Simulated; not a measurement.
Crystal: BiTe3.

```xyz
4
Lattice="2.1584 1.2462 8.2915 -2.1584 1.2462 8.2915 0.0000 -2.4923 8.2915" Properties=species:S:1:pos:R:3 pbc="T T T"
Bi    0.0000    0.0000   15.1097
Te    0.0000    0.0000    4.8461
Te    0.0000    0.0000    0.5652
Te    0.0000    0.0000   19.3157
```

The cell comes from a database or a generator and needn't be the stable form of this composition.

Base run:

- Program: an electronic-structure code
- Functional: PBE
- Potentials or basis: all-electron LAPW, scalar-relativistic
- Cutoff: 170 eV (chosen from the basis error)
- Basis error allowed: 0.002 eV/atom
- k mesh: 7 × 7 × 7
- Occupations: fermi-dirac, width 0.05 eV
- Spin: no spin polarisation

Its results: pressure 0.0 GPa; largest force 0.071 eV/Å.

Q: The run is repeated on the same cell with these changes: functional from PBE to r2SCAN. What comes out?

A: Pressure -0.7 GPa; largest force 0.206 eV/Å.

Time and hardware: of two timed runs behind this (inputs of 4 atoms), the shorter needed 34 s of wall time and the longer 38 s, on 2 threads of AMD EPYC 7R43 (Zen 3). The hosts were shared, so the times are rough. The program was a development build.
